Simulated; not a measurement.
NiO: the effect of functional

Crystal: NiO.

```
Ni O
1.0
     0.00000    2.09972    2.09972
     2.09972    0.00000    2.09972
     2.09972    2.09972    0.00000
Ni O
1 1
Direct
  0.00000 0.00000 0.00000
  0.50000 0.50000 0.50000
```

The cell isn't the ideal one: volume scaled by 1.02.

Alike in all runs:

| Item | Value |
| --- | --- |
| Program | unnamed code |
| Task | single point |
| Potentials or basis | all-electron LAPW, scalar-relativistic |
| Cutoff | 373 eV (chosen from the basis error) |
| Basis error allowed | 0.001 eV/atom |
| k mesh | 11 × 11 × 11 |
| Occupations | fermi-dirac, width 0.05 eV |
| Spin | collinear spin, ferromagnetic start |
| Starting moments | [1.0, 0.0] μB |

| functional | gap on the mesh (eV) | pressure (GPa) | moment (μB) |
| --- | --- | --- | --- |
| LDA | none | -22.9 | 0.30 |
| PBEsol | ? | ? | ? |
| r2SCAN | 1.00 | -1.7 | 2.00 |

Question: What does the run with functional PBEsol give?

Answer: gap on the mesh none; pressure -9.9 GPa; moment 1.56 μB.

Caveats: semilocal functionals often make such compounds metallic where correlation or magnetic order opens a gap, which also shifts bond lengths (some runs); a cell with one magnetic atom can't hold antiferromagnetic order, which such compounds often take (some runs); an odd mesh through Γ misses points on the zone boundary, where band edges often lie (some runs).

A gap of «none» marks a metal or a gap under the smearing width.

Wall time of the runs with 2 atoms in the input: PBEsol single point, 16 s; LDA single point, 33 s; r2SCAN single point, 34 s. They ran on 2 threads of Arm Neoverse V1. Launch command: `dft run input.yaml --threads 2 --pin off --max-ram 6144MiB --backend cpu --events-out ev --progress --plain --runs-dir out`. Each time covers all that its run computed. The hosts were shared, and the program was a development build.
